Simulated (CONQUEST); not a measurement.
Runs of CONQUEST 1.3 on MoP. The structure is hexagonal, space group P-6m2 (No. 187). The conventional cell has a = 3.223 Å, b = 3.223 Å, c = 3.191 Å, α = 90.00°, β = 90.00°, γ = 120.00°. Around Mo (site symmetry -6m2) lie 6 P at 2.45 Å. P (site symmetry -6m2) is surrounded by 6 Mo at 2.45 Å. 

```csv
task,potentials or basis,cell,gap on the mesh (eV),pressure (GPa),largest force (eV/Å)
single point,"PseudoDojo NC PBE, DZ, grid cutoff 120 Ha","atoms moved at random, drawn with an rms of 0.05 Å",none,16.6,0.76
single point,"PseudoDojo NC PBE, SZP, grid cutoff 120 Ha",as given,none,(a),0.02
single point,"PseudoDojo NC PBE, DZP, multi-site functions of range 10 bohr, grid cutoff 120 Ha","atoms moved at random, drawn with an rms of 0.05 Å",none,6.6,0.66
single point,"PseudoDojo NC PBE, SZ, grid cutoff 120 Ha","atoms moved at random, drawn with an rms of 0.05 Å",none,27.8,0.87
single point,"PseudoDojo NC PBE, DZP, multi-site functions of range 3 bohr, grid cutoff 120 Ha","atoms moved at random, drawn with an rms of 0.05 Å",none,-72.9,2.04
single point,"PseudoDojo NC PBE, DZP, multi-site functions of range 12 bohr, grid cutoff 120 Ha","atoms moved at random, drawn with an rms of 0.05 Å",none,6.7,0.66
single point,"PseudoDojo NC PBE, DZP, multi-site functions of range 6.5 bohr, grid cutoff 120 Ha","atoms moved at random, drawn with an rms of 0.05 Å",none,8.3,0.71
single point,"PseudoDojo NC PBE, DZP, grid cutoff 120 Ha",as given,none,6.0,0.02
single point,"PseudoDojo NC PBE, SZP, grid cutoff 120 Ha","atoms moved at random, drawn with an rms of 0.05 Å",none,9.0,0.70
single point,"PseudoDojo NC PBE, DZP, grid cutoff 120 Ha","atoms moved at random, drawn with an rms of 0.05 Å",none,6.3,0.66
```

Alike in all rows: level PBE; no spin polarisation; k mesh 8 × 8 × 5; smearing fermi-dirac 0.05 eV.

Fill in the values left out.

(a) 8.7.

Caveats: the basis of atomic orbitals isn't converged, which shifts pressures, moduli and gaps; the atomic basis is small (some runs); multi-site functions contract the basis, which raises the energy a little and makes forces and stress less exact (some runs); the box holds several primitive cells, so bands are folded and the points are those of the box's own zone (some runs); the cell as given lies far from equilibrium (some runs).

A k mesh can miss the band edges, and the runs leave out spin-orbit coupling on Mo.

A gap of «none» marks a metal or a gap under the smearing width.

Cost: 10 timed runs behind this (PBE single point) took 24 s to 6.9 min of wall time each (median 98 s), on one thread of Intel Xeon Platinum 8488C (Sapphire Rapids). Launch command: `OMP_NUM_THREADS=1 Conquest`. The hosts were shared with other jobs.
